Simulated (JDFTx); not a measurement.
# WCl6 (P1) in JDFTx: single point with PBEsol

Aim: the single point of WCl6 with PBEsol.

All numbers are computed with JDFTx 1.7.0 (patched build); they aren't measurements. Logs are shortened: lines on timing, memory, paths and dates and some standing lists are left out, and cuts for length are marked. The log counts tension as positive stress, the text compression.

## (1) The cell of the first run

The typed cell holds 7 atoms: a = 6.578 Å, b = 6.578 Å, c = 6.578 Å, α = 55.13°, β = 55.13°, γ = 55.13°.

## (2) Single point, PBEsol (atoms moved at random, drawn with an rms of 0.05 Å)

Contents of WCl6.in:

```
lattice \
    5.7523263234    -5.7523263234     0.0000000000 \
    3.3211071512     3.3211071512    -6.6422143025 \
   10.5068772529    10.5068772529    10.5068772529
coords-type Lattice
ion W     -0.0024030000     0.0047290000    -0.0050640000 1
ion Cl     0.9245520000     0.2105050000     0.6239340000 1
ion Cl     0.2198960000     0.6251290000     0.9158230000 1
ion Cl     0.6248690000     0.9189010000     0.2192090000 1
ion Cl     0.0728440000     0.7819600000     0.3771350000 1
ion Cl     0.7894440000     0.3681230000     0.0876440000 1
ion Cl     0.3769890000     0.0823870000     0.7883900000 1

ion-species pseudo/W.upf
ion-species pseudo/Cl.upf
elec-cutoff 37 296
elec-ex-corr gga-PBEsol
kpoint-folding 5 5 5
elec-smearing Fermi 0.0018374661
elec-n-bands 37
electronic-SCF nIterations 100 energyDiffThreshold 1e-09
electronic-minimize nIterations 30 energyDiffThreshold 1e-7
converge-empty-states yes
forces-output-coords Cartesian

dump-name run.$VAR
dump End Ecomponents EigStats BandEigs Kpoints Forces Stress
```

Potentials or basis: PseudoDojo-SR-PBEsol-0.4.1-standard with smoothed tails.

Run with:

```bash
$ jdftx -c 1 -i WCl6.in -o WCl6.out
```

Output:

```text
*************** JDFTx 1.7.0 (patched build) ***************

Input parsed successfully to the following command list (including defaults):
[... the input with its defaults ...]

---------- Setting up symmetries ----------

Non-trivial transmission matrix:
[   1   0   0  ]
[  -1   1   0  ]
[   0  -1   1  ]
with reduced lattice vectors:
[     11.504653     -5.752326      0.000000  ]
[      0.000000      9.963321     -6.642214  ]
[      0.000000      0.000000     10.506877  ]

Found 12 point-group symmetries of the bravais lattice
Found 1 space-group symmetries with basis
Applied RMS atom displacement 0 bohrs to make symmetries exact.

---------- Initializing the Grid ----------
R =
[      5.75233     -5.75233            0  ]
[      3.32111      3.32111     -6.64221  ]
[      10.5069      10.5069      10.5069  ]
unit cell volume = 1204.35
G =
[   0.546143   0.315316   0.199336  ]
[  -0.546143   0.315316   0.199336  ]
[ 9.29831e-18  -0.630632   0.199336  ]
Minimum fftbox size, Smin = [  100  100  100  ]
Chosen fftbox size, S = [  100  100  100  ]

---------- Initializing tighter grid for wavefunction operations ----------
R =
[      5.75233     -5.75233            0  ]
[      3.32111      3.32111     -6.64221  ]
[      10.5069      10.5069      10.5069  ]
unit cell volume = 1204.35
G =
[   0.546143   0.315316   0.199336  ]
[  -0.546143   0.315316   0.199336  ]
[ 9.29831e-18  -0.630632   0.199336  ]
Minimum fftbox size, Smin = [  72  72  72  ]
Chosen fftbox size, S = [  72  72  72  ]

---------- Exchange Correlation functional ----------
Initalized PBEsol GGA exchange.
Initalized PBEsol GGA correlation.

---------- Setting up pseudopotentials ----------
Width of ionic core gaussian charges (only for fluid interactions / plotting) set to 0

Reading pseudopotential file 'pseudo/W.upf':
  'W' pseudopotential, 'PBESOL' functional
  Generated using ONCVPSP code by D. R. Hamann
  14 valence electrons, 4 orbitals, 8 projectors, 1001 radial grid points, with lMax = 3
    5S    l: 0   occupation:  2.0   eigenvalue: -2.907164
    5P    l: 1   occupation:  6.0   eigenvalue: -1.588366
    5D    l: 2   occupation:  4.0   eigenvalue: -0.165815
    6S    l: 0   occupation:  2.0   eigenvalue: -0.211168
  Core radius for overlap checks: 2.00 bohrs.

Reading pseudopotential file 'pseudo/Cl.upf':
[... 36 lines left out ...]
[... 9 lines of inner loops ...]
LCAOMinimize: Iter:   6  F: -159.1450723463246106  |grad|_K:  1.961e-06  alpha:  2.935e-01  linmin: -3.498e-04  cgtest:  5.138e-03
	FillingsUpdate:  mu: +0.118229239  nElectrons: 56.000000
LCAOMinimize: Iter:   7  F: -159.1450724268358385  |grad|_K:  1.181e-06  alpha:  4.850e-01  linmin: -1.130e-04  cgtest: -1.031e-03
LCAOMinimize: Converged (|Delta F|<1.000000e-06 for 2 iters).

-------- Electronic minimization -----------
Will mix electronic density at each iteration.
	FillingsUpdate:  mu: +0.118229239  nElectrons: 56.000000
	FillingsUpdate:  mu: +0.110985358  nElectrons: 56.000000
SCF: Cycle:  0   F: -159.211176260042635   dF: -6.610e-02   |Residual|: 2.374e-01   |deigs|: 7.871e-02
	FillingsUpdate:  mu: +0.123164963  nElectrons: 56.000000
SCF: Cycle:  1   F: -159.409109878335244   dF: -1.979e-01   |Residual|: 1.425e-01   |deigs|: 2.670e-02
	FillingsUpdate:  mu: +0.118751846  nElectrons: 56.000000
SCF: Cycle:  2   F: -159.427720430133178   dF: -1.861e-02   |Residual|: 5.121e-02   |deigs|: 1.380e-02
	FillingsUpdate:  mu: +0.120342603  nElectrons: 56.000000
SCF: Cycle:  3   F: -159.435067384070436   dF: -7.347e-03   |Residual|: 2.090e-02   |deigs|: 2.377e-03
	FillingsUpdate:  mu: +0.120870680  nElectrons: 56.000000
SCF: Cycle:  4   F: -159.434906187336850   dF: +1.612e-04   |Residual|: 1.490e-02   |deigs|: 1.115e-03
	FillingsUpdate:  mu: +0.121049772  nElectrons: 56.000000
SCF: Cycle:  5   F: -159.435237172926236   dF: -3.310e-04   |Residual|: 1.991e-03   |deigs|: 7.514e-04
	FillingsUpdate:  mu: +0.121205582  nElectrons: 56.000000
SCF: Cycle:  6   F: -159.435251335421611   dF: -1.416e-05   |Residual|: 2.335e-03   |deigs|: 1.881e-04
	FillingsUpdate:  mu: +0.121218647  nElectrons: 56.000000
SCF: Cycle:  7   F: -159.435260548764887   dF: -9.213e-06   |Residual|: 5.741e-04   |deigs|: 7.702e-05
[... 7 lines left out ...]
SCF: Cycle: 11   F: -159.435262402171873   dF: -6.807e-08   |Residual|: 2.882e-05   |deigs|: 3.196e-05
	FillingsUpdate:  mu: +0.121229022  nElectrons: 56.000000
SCF: Cycle: 12   F: -159.435262420379559   dF: -1.821e-08   |Residual|: 2.276e-05   |deigs|: 2.831e-05
	FillingsUpdate:  mu: +0.121229727  nElectrons: 56.000000
SCF: Cycle: 13   F: -159.435262428522663   dF: -8.143e-09   |Residual|: 2.368e-05   |deigs|: 2.624e-05
	FillingsUpdate:  mu: +0.121229619  nElectrons: 56.000000
SCF: Cycle: 14   F: -159.435262431699357   dF: -3.177e-09   |Residual|: 2.869e-05   |deigs|: 2.524e-05
	FillingsUpdate:  mu: +0.121229589  nElectrons: 56.000000
SCF: Cycle: 15   F: -159.435262433269372   dF: -1.570e-09   |Residual|: 3.409e-05   |deigs|: 2.413e-05
	FillingsUpdate:  mu: +0.121229268  nElectrons: 56.000000
SCF: Cycle: 16   F: -159.435262434386630   dF: -1.117e-09   |Residual|: 2.507e-05   |deigs|: 2.498e-05
	FillingsUpdate:  mu: +0.121229114  nElectrons: 56.000000
SCF: Cycle: 17   F: -159.435262434896799   dF: -5.102e-10   |Residual|: 2.166e-05   |deigs|: 2.344e-05
	FillingsUpdate:  mu: +0.121229088  nElectrons: 56.000000
SCF: Cycle: 18   F: -159.435262435046809   dF: -1.500e-10   |Residual|: 2.096e-05   |deigs|: 2.208e-05
SCF: Converged (|Delta E|<1.000000e-09 for 2 iters).

Setting wave functions to eigenvectors of Hamiltonian
Converging empty states (this may take a while):
EmptyStates: None of the convergence criteria satisfied.
|deigs|: 4.688e-04

# Stress tensor in Cartesian coordinates [Eh/a0^3]:
[ -0.000200146  2.15135e-05 -5.12759e-06  ]
[  2.15135e-05 -0.000180972  1.87469e-05  ]
[ -5.12759e-06  1.87469e-05 -0.000115679  ]

# Ionic positions in lattice coordinates:
ion W  -0.002403000000000   0.004729000000000  -0.005064000000000 1
ion Cl   0.924552000000000   0.210505000000000   0.623934000000000 1
ion Cl   0.219896000000000   0.625129000000000   0.915823000000000 1
ion Cl   0.624869000000000   0.918901000000000   0.219209000000000 1
ion Cl   0.072844000000000   0.781960000000000   0.377135000000000 1
ion Cl   0.789444000000000   0.368123000000000   0.087644000000000 1
ion Cl   0.376989000000000   0.082387000000000   0.788390000000000 1

# Forces in Cartesian coordinates:
force W   0.013794018230499  -0.006119341134397   0.007918748145826 1
force Cl  -0.016227761005520   0.024484840900718  -0.013279149856486 1
force Cl   0.018752235684925  -0.000171981537614  -0.005692464334876 1
force Cl  -0.010974335387000  -0.016741929836374  -0.010150898843751 1
force Cl   0.013511029657381  -0.016865025572186   0.008033935299990 1
force Cl  -0.027134972344219   0.001653383041969   0.009745019601906 1
force Cl   0.008278479879018   0.013759520969409   0.003425641600613 1

# Energy components:
   Eewald =     -100.7575879454477246
       EH =       47.2823815477630589
     Eloc =     -157.4966826330211802
      Enl =       26.2461544820730950
      Exc =      -42.9993920287553024
 Exc_core =       14.7563662236170856
       KE =       53.5334979192443612
-------------------------------------
     Etot =     -159.4352624345266349
       TS =        0.0000000005201794
-------------------------------------
        F =     -159.4352624350468091

IonicMinimize: Iter:   0  F: -159.435262435046809  |grad|_K:  1.354e-02
IonicMinimize: None of the convergence criteria satisfied after 0 iterations.

#--- Lowdin population analysis ---
# oxidation-state W +1.045
# oxidation-state Cl -0.076 -0.146 -0.121 -0.158 -0.102 -0.148

Dumping 'run.eigStats' ...
	eMin: -2.657143 at state 50 ( [ +0.400000 +0.400000 +0.400000 ] spin 0 )
	HOMO: +0.087956 at state 53 ( [ +0.400000 -0.400000 +0.000000 ] spin 0 )
	mu  : +0.121227
	LUMO: +0.152745 at state 0 ( [ +0.000000 +0.000000 +0.000000 ] spin 0 )
	eMax: +0.463707 at state 19 ( [ +0.200000 +0.200000 +0.200000 ] spin 0 )
	HOMO-LUMO gap: +0.064789
	Optical gap  : +0.068661 at state 48 ( [ +0.400000 +0.400000 +0.000000 ] spin 0 )
WARNING: the last solve of the electrons (or of bands or displaced states from it) ended unconverged.
Done!
[note: mu as printed may lie anywhere between the filled and the empty levels]
```

Wall time 21 min (1 thread of AMD EPYC 9R45 (Zen 5), shared host); peak memory 2.3 GiB.

What came out:

| Quantity | Value |
| --- | --- |
| Free energy | -4338.4545 eV |
| Pressure | 4.9 GPa |
| Largest force | 1.658 eV/Å |
| Band gap on the k mesh | 1.76 eV, indirect (least direct gap 1.87 eV) |
| Loewdin charges | W +1.04; Cl -0.08, -0.15, -0.12, -0.16, -0.10 e |

Forces on the atoms (eV/Å):
```
W    0.709 -0.315  0.407
Cl  -0.834  1.259 -0.683
Cl   0.964 -0.009 -0.293
Cl  -0.564 -0.861 -0.522
Cl   0.695 -0.867  0.413
Cl  -1.395  0.085  0.501
Cl   0.426  0.708  0.176
```

Stress tensor (GPa, compression positive):
```
 5.89 -0.63  0.15
-0.63  5.32 -0.55
 0.15 -0.55  3.40
```

Caveat: the empty levels aren't tightly converged; spin-orbit coupling is left out, which moves the levels of the heavy elements; an odd mesh through Γ misses points on the zone boundary, where band edges often lie.
